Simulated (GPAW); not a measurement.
## HgS in GPAW: convergence with k mesh

Input of the first run (k mesh 2 × 2 × 2); the others differ in this setting and in those tied to it:

File run.py:

```python
from ase.dft.bandgap import bandgap
from ase.io import read, write
from ase.units import GPa
from gpaw import GPAW, PW

atoms = read('HgS.xyz')

calc = GPAW(mode=PW(600),
            xc='PBE',
            kpts={'size': (2, 2, 2), 'gamma': True},
            occupations={'name': 'fermi-dirac', 'width': 0.05},
            nbands=18,
            convergence={'density': 1e-05, 'energy': 1e-05},
            maxiter=100,
            txt='gpaw.txt')
atoms.calc = calc
energy = atoms.get_potential_energy()
forces = atoms.get_forces()
stress = atoms.get_stress()
calc.write('gs.gpw')
write('result.traj', atoms)
print(f'Energy: {energy:.6f} eV')
print('Forces (eV/A):')
print(forces.round(4))
print('Stress (GPa):', (stress / GPa).round(3))
print('Fermi level:', round(calc.get_fermi_level(), 4), 'eV')
print(f'Gap: {bandgap(calc)[0]:.4f} eV, direct: {bandgap(calc, direct=True)[0]:.4f} eV')
```

File HgS.xyz:

```xyz
2
Lattice="0.0000000000 2.7907650000 2.7907650000 2.7907650000 0.0000000000 2.7907650000 2.7907650000 2.7907650000 0.0000000000" Properties=species:S:1:pos:R:3 pbc="T T T"
Hg     0.0000000000      0.0000000000      0.0000000000
S      2.7907650000      2.7907650000      2.7907650000
```

Potentials or basis: GPAW PAW data sets (gpaw-data 1.2.1), pw.

Launch:

```sh
$ OMP_NUM_THREADS=1 python run.py
```

Measurements of this composition are mostly on another form, of space group No. 152.

Hardware: 1 thread of Intel(R) Xeon(R) Platinum 8488C (Sapphire Rapids), on a shared host.

Problem. The values tried are 2 × 2 × 2, 3 × 3 × 3, 4 × 4 × 4, 5 × 5 × 5, 6 × 6 × 6, 8 × 8 × 8, 9 × 9 × 9, 11 × 11 × 11, loosest first. From which on does the pressure stay within 0.1 GPa of the tightest run that finished?

Solution. From 8 × 8 × 8 on.

| k mesh | energy less the tightest run, at zero smearing (meV/atom) | pressure (GPa) | SCF cycles | CPU time (s) | peak memory (GiB) |
| --- | --- | --- | --- | --- | --- |
| 2 × 2 × 2 | 407.68 | 5.12 | 10 | 3.8 | 0.15 |
| 3 × 3 × 3 | 181.32 | 2.54 | 9 | 3.9 | 0.15 |
| 4 × 4 × 4 | 4.91 | 0.38 | 9 | 5.4 | 0.15 |
| 5 × 5 × 5 | 3.11 | 0.07 | 9 | 6.1 | 0.15 |
| 6 × 6 × 6 | 12.07 | 0.17 | 10 | 8.3 | 0.15 |
| 8 × 8 × 8 | -1.38 | -0.24 | 9 | 12 | 0.16 |
| 9 × 9 × 9 | 2.95 | -0.17 | 10 | 15 | 0.17 |
| 11 × 11 × 11 | 0.00 | -0.19 | 9 | 21 | 0.18 |

Not settled before the last step: the energy (to 1 meV/atom). Meshes of other sizes hit other points, so gaps and Fermi surfaces needn't settle smoothly. The tightest run that finished is the yardstick and may itself not be fully converged.

The run has no spin-orbit coupling, so splittings on Hg are missing.
